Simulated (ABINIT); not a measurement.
Runs of ABINIT 10.8.3 (patched build) on TlCl. The structure is cubic, space group Pm-3m (No. 221). The conventional cell has a = 3.834 Å, b = 3.834 Å, c = 3.834 Å, α = 90.00°, β = 90.00°, γ = 90.00°. Around Tl (site symmetry m-3m) lie 8 Cl at 3.32 Å. Cl (site symmetry m-3m) has 8 Tl at 3.32 Å as nearest neighbours. 

| task | level | potentials or basis | k mesh | gap on the mesh (eV) | pressure (GPa) |
| --- | --- | --- | --- | --- | --- |
| band structure | SOGGA | JTH PAW PBE v2.0 | 7 × 7 × 7 | - | -2.1 |
| band structure | PBEsol | JTH PAW PBE v2.0 sp | 7 × 7 × 7 | - | -1.5 |
| band structure | WC | JTH PAW PBE v2.0 | 7 × 7 × 7 | - | -1.8 |
| band structure | BLYP | JTH PAW PBE v2.0 | 7 × 7 × 7 | - | 3.4 |
| single point | PBEsol | JTH PAW PBE v2.0 | 9 × 9 × 9 | 2.24 | -1.7 |
| single point | LDA | JTH PAW LDA v2.0 | 4 × 4 × 4 | (b) | (a) |

Alike in all rows: no spin polarisation; cell as given; cutoff (eV) 680; smearing fermi-dirac 0.05 eV.

Estimate the missing entries.

(a) -3.4; (b) 1.86.

Caveats: the PAW data sets were made with another functional, which shifts forces and pressure a little (some runs); spin-orbit coupling is left out, which moves the levels of the heavy elements (some runs); spin-orbit coupling is left out, which as a rule narrows the gap of such compounds by several tenths of an eV (some runs); this set keeps more shells in the core, which shifts pressures and gaps (some runs); an odd mesh through Γ misses points on the zone boundary, where band edges often lie (some runs).

A k mesh can miss the band edges, and the runs leave out spin-orbit coupling on Tl.

The runs don't all hold the same shells in valence.

Runs at the PBE level aren't shown here.

Wall-clock times with 2 atoms in the input: LDA single point, 9.8 s; PBEsol band structure, 40 s; PBEsol single point, 55 s; WC band structure, 79 s; SOGGA band structure, 93 s; BLYP band structure, 97 s. They ran on one thread of Arm Neoverse V1 or Arm Neoverse V2. Launch command: `abinit run.abi > log 2>&1`. Each time covers all that its run computed. The hosts were shared with other jobs, which can slow a run.
